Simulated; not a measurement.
**BaTiO₃: stiffness from a series of strains**

```
CELL_PARAMETERS angstrom
3.98410 0.00000 0.00000
0.00000 2.83705 2.84580
0.00000 -2.83705 2.84580
ATOMIC_POSITIONS crystal
Ba 0.00000 0.00000 0.00000
Ti 0.50000 0.50790 0.50790
O 0.00000 0.49210 0.49210
O 0.50000 0.50251 0.99371
O 0.50000 0.99371 0.50251
```

Atoms are numbered in the order listed.

The cell comes from COD entry 9016084, which wasn't checked; take it as a given geometry.

Spin–orbit coupling is left out, though it moves levels of the heavy atoms by tenths of an eV or more.

The calculation used DFT, PBEsol, all-electron LAPW, scalar-relativistic.

Sampling and basis: a Γ-centred 8×8×8 k mesh, Fermi–Dirac smearing of 0.05 eV, basis error target 1 meV/atom, no spin polarisation.

The strain is applied along the Cartesian axes of the cell as listed (the other components stay zero). Fractional coordinates are held (clamped ions).

σ is the change of stress from the unstrained cell, whose pressure is -4.32 GPa (positive in compression); in σ tension is positive, so slopes are stress–strain coefficients at that pressure.

Only quantities that a quadratic follows smoothly over the whole series are listed; rougher ones are left out.

```
    εzz  σzz (GPa)  σxx (GPa)
-0.0300     -10.07      -3.23
-0.0200      -6.49      -2.10
 0.0000       0.00       0.00
 0.0100       2.94       0.97
 0.0200       5.69       1.90
 0.0300       8.27       2.77
```

Fit the series and read off the stiffness at zero strain.

Least-squares fits y = p0 + p1 x + p2 x² to the rows give σzz (GPa): p1 = 305, p2 = -990; σxx (GPa): p1 = 100, p2 = -250. So C33 = 305 GPa and C13 = 100 GPa, for these axes.

One run, at εzz = -0.0100, is withheld. Predict its row.

The fits give -3.16, -1.03; the run gave -3.14, -1.02.

Time and hardware: 7 timed runs behind this (inputs of 5 atoms) took 76 s to 2.6 min of wall time each (median 84 s), on 2 threads of Arm Neoverse V2 or Intel Xeon 6975P-C (Granite Rapids). Launch command: `dft run input.yaml --threads 2 --pin off --max-ram 8192MiB --backend cpu --events-out ev --progress --plain --runs-dir out`. The hosts were shared with other jobs. The program was a development build.
